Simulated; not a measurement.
## Equation of state of CaTl

```yaml
crystal:
  lattice:
    - [3.84700, 0.00000, 0.00000]
    - [0.00000, 3.84700, 0.00000]
    - [0.00000, 0.00000, 3.84700]
  atoms:
    - { symbol: Ca, position: [0.00000, 0.00000, 0.00000] }
    - { symbol: Tl, position: [0.50000, 0.50000, 0.50000] }
```

The cell is COD entry 9008809, as deposited and not checked against the literature; nothing was relaxed.

No spin–orbit coupling, which matters for the heavy atoms here.

Methods: DFT, PBE, all-electron LAPW, scalar-relativistic; DFT, PBE, PAW with the program's default frozen-core files, scalar-relativistic.

For LAPW: a Γ-centred 10×10×10 k mesh, Fermi–Dirac smearing of 0.03 eV, basis error target 1 meV/atom, no spin polarisation. PAW takes a cutoff of 420 eV at this cell. The runs share mesh, smearing and spin set-up. Plane-wave (PAW) pressures include the program's estimate of the Pulay term.

The cell above is scaled evenly, with fractional coordinates and shape held.

| V/V(cell) | V (Å³/atom) | P, LAPW (GPa) | P, PAW (GPa) | free energy over the lowest listed, PAW (meV/atom) |
| --- | --- | --- | --- | --- |
| 0.9600 | 27.328 | 3.16 | 3.16 | 21.7 |
| 0.9800 | 27.897 | 2.27 | 2.27 | 12.1 |
| 1.0000 | 28.467 | 1.47 | 1.48 | 5.5 |
| 1.0200 | 29.036 | 0.76 | 0.76 | 1.5 |
| 1.0400 | 29.605 | 0.11 | 0.11 | 0.0 |

Timing: 10 timed runs behind this (inputs of 2 atoms) took 3.4 to 19 s of wall time each (median 8.8 s), on one thread (processor not recorded). Launch command: `dft run input.yaml --threads 1 --pin off --max-ram 2048MiB --backend cpu --events-out ev --progress --plain --runs-dir out`. The program was a development build.
